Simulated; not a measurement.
Magnetovolume behaviour of KCrO₂ (R-3m)

The reference geometry is a structure as deposited in COD; nothing is relaxed.

Settings: PBE, 13×13×13 k mesh, Fermi–Dirac smearing of 0.05 eV. PAW means the program on its default frozen-core files; LAPW is all-electron LAPW. Site moments are integrated in spheres about the atoms, whose radii differ between the methods.

The first input and its command:

```yaml
crystal:
  lattice:
    - [1.522125, 0.8787992785, 5.9640666667]
    - [-1.522125, 0.8787992785, 5.9640666667]
    - [0.0, -1.757598557, 5.9640666667]
  atoms:
    - { symbol: K, position: [0.0, 0.0, 0.0] }
    - { symbol: Cr, position: [0.5, 0.5, 0.5], spin: 3.0 }
    - { symbol: O, position: [0.2241, 0.2241, 0.2241] }
    - { symbol: O, position: [0.7759, 0.7759, 0.7759] }
magnetization:
  spin_polarized: true
kpoints:
  mp_grid: { grid: [13, 13, 13] }
scf:
  occupations: { method: fermi_dirac, width: 0.05 }
hamiltonian:
  xc: pbe
  pseudopotentials: { kind: paw }
output:
  forces: true
  stress: true
  eigenvalues: true
  populations: true
```

Command: `dft run input.yaml --threads 2 --pin off --max-ram 6144MiB --backend cpu --events-out ev --progress --plain --runs-dir out`

The input for «volume scaled by 0.72» by LAPW differs from it in these lines, output keys apart:

```diff
-    - [1.522125, 0.8787992785, 5.9640666667]
-    - [-1.522125, 0.8787992785, 5.9640666667]
-    - [0.0, -1.757598557, 5.9640666667]
+    - [1.36425164, 0.7876510516, 5.3454793338]
+    - [-1.36425164, 0.7876510516, 5.3454793338]
+    - [0.0, -1.5753021032, 5.3454793338]
-  pseudopotentials: { kind: paw }
+  pseudopotentials: { kind: all_electron, lapw: { basis_error: 0.001 } }
```

The cell shown is scaled evenly to other volumes, and every spin-polarised run starts from the same moments.

The search for lower states is left at its default.

| V/V₀ | Å³/atom | M PAW (μB/cell) | M LAPW (μB/cell) | largest site moment, PAW (μB) | P PAW (GPa) | P LAPW (GPa) | F − F(unpolarised), PAW (meV/atom) |
| --- | --- | --- | --- | --- | --- | --- | --- |
| 0.72 | 8.62 | 2.89 | 2.89 | 2.08 | 101.2 | 101.4 | -101 |
| 0.8 | 9.57 | 3.00 | – | 2.23 | 57.2 | – | -184 |
| 0.85 | 10.17 | 3.00 | – | 2.29 | ? | – | ? |
| 0.9 | 10.77 | 3.00 | 3.00 | 2.35 | 23.3 | 23.3 | -265 |
| 0.95 | 11.37 | 3.00 | – | 2.40 | 12.2 | – | -298 |
| 1 | 11.97 | 3.00 | 3.00 | 2.44 | 3.7 | 3.7 | -327 |
| 1.05 | 12.57 | 3.00 | – | 2.49 | -2.8 | – | ? |
| 1.1 | 13.16 | 3.00 | – | 2.53 | -7.7 | – | -375 |
| 1.18 | 14.12 | 3.00 | 3.00 | 2.60 | -13.2 | -13.3 | -406 |

Q: Fill in "F − F(unpolarised), PAW (meV/atom)" for the row "1.05".

A: -352.

Q: Fill in "F − F(unpolarised), PAW (meV/atom)" for the row "0.85".

A: -228.

Q: What belongs in the row "0.85", column "P PAW (GPa)"?

A: 37.9.

The moments survive down to the smallest volume, V/V₀ = 0.72 at 101 GPa, where the largest is 2.08 μB.

Q: Fit a third-order Birch–Murnaghan equation to the PAW pressures of the magnetic runs between 0.85 and 1.11 V₀. What are the zero-pressure volume and bulk modulus, and what do the unpolarised runs give?

A: V = 12.29 Å³/atom (1.027 V₀), B = 131 GPa, B′ = 4.5, with a worst miss of 0.02 GPa. The unpolarised pressures, 27.0, 13.8, 3.9, -3.5, -9.1, -13.3 GPa at V/V₀ = 0.85, 0.9, 0.95, 1, 1.05, 1.1, give 11.66 Å³/atom and 145 GPa, so the moments change the volume by +5.4 %. Cell shape and inner coordinates are held, so these aren't the relaxed crystal's values unless symmetry fixes them.

 The magnetic state is the one that this cell and start allow. It needn't be the compound's measured order, which may need a larger cell or be absent.

Cost: 22 timed runs behind this (inputs of 4 atoms) took 7.1 s to 4.5 min of wall time each (median 29 s), on 2 threads of Arm Neoverse V1. The hosts were shared, and the program was a development build.
